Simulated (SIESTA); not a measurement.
ZnGeAs2 under changes of volume

One of the cells (22.404 Å³/atom); the others are scaled copies at fixed shape and fractional positions:

```
As Ge Zn
1.0
    -2.83500    2.83500    5.57500
     2.83500   -2.83500    5.57500
     2.83500    2.83500   -5.57500
As Ge Zn
4 2 2
Direct
  0.13900 0.62500 0.01400
  0.87500 0.86100 0.48600
  0.61100 0.12500 0.98600
  0.37500 0.38900 0.51400
  0.25000 0.75000 0.50000
  0.50000 0.50000 0.00000
  0.75000 0.25000 0.50000
  0.00000 0.00000 0.00000
```

| Quantity | Value |
| --- | --- |
| Program | SIESTA 5.4.2 |
| Functional | LDA |
| Potentials or basis | PseudoDojo 0.4 standard (LDA files) |
| Basis | DZP (energy shift 0.003 Ry; two zetas on semicore shells) |
| Grid cutoff | 800 Ry |
| Energy shift | 0.003 Ry |
| k mesh | 5 × 5 × 5 |
| Occupations | fermi-dirac, width 0.05 eV |
| Spin | no spin polarisation |

```csv
volume (Å³/atom),energy over the lowest point (meV/atom),pressure (GPa),gap on the mesh (eV),largest force (eV/Å)
21.060,13.39,4.3,0.68,1.220
21.508,4.12,2.4,0.51,1.159
21.956,0.00,0.6,0.35,1.103
22.404,?,?,?,?
22.852,4.93,-2.2,0.06,1.004
23.300,12.88,-3.4,none,0.959
23.748,23.93,-4.5,0.08,0.916
```

Problem. What does the run at 22.404 Å³/atom give?

Solution. Energy over the lowest point 0.45 meV/atom; pressure -0.9 GPa; gap on the mesh 0.20 eV; largest force 1.051 eV/Å.

Worked out: A Birch-Murnaghan fit of order 3 (a polynomial in V^(-2/3)) to the other rows has its minimum at 22.13 Å³/atom with B0 = V·E''(V) = 76 GPa and B' = 5.4 at fixed shape and positions, which overstates the stiffness. It gives 0.47 meV/atom at 22.404 Å³/atom, against the run's 0.45, and -dE/dV = -0.9 GPa, against -0.9.

Energies are extrapolated to zero smearing.

Caveats: short orbitals over semicore shells can move pressures by several GPa; the valence orbitals were made in a potential fitted to the semicore shell under them, which widens gaps by tenths of an eV or more; the basis of atomic orbitals isn't converged, which shifts pressures, moduli and gaps; an odd mesh through Γ misses points on the zone boundary, where band edges often lie (some runs); forces of over 1 eV/Å show positions far from the minimum, so gaps and moduli don't describe the material at rest (some runs). Spin-orbit coupling on As, Ge is left out.

A gap of «none» marks a metal or a gap under the smearing width.

Run times: 7 timed runs behind this (LDA single point; inputs of 8 atoms) took 2.7 to 3.2 min of wall time each (median 2.9 min), on one thread of Arm Neoverse V1. Launch command of the longest: `siesta < ZnGeAs2.fdf > ZnGeAs2.out 2>&1`. The hosts were shared with other jobs.
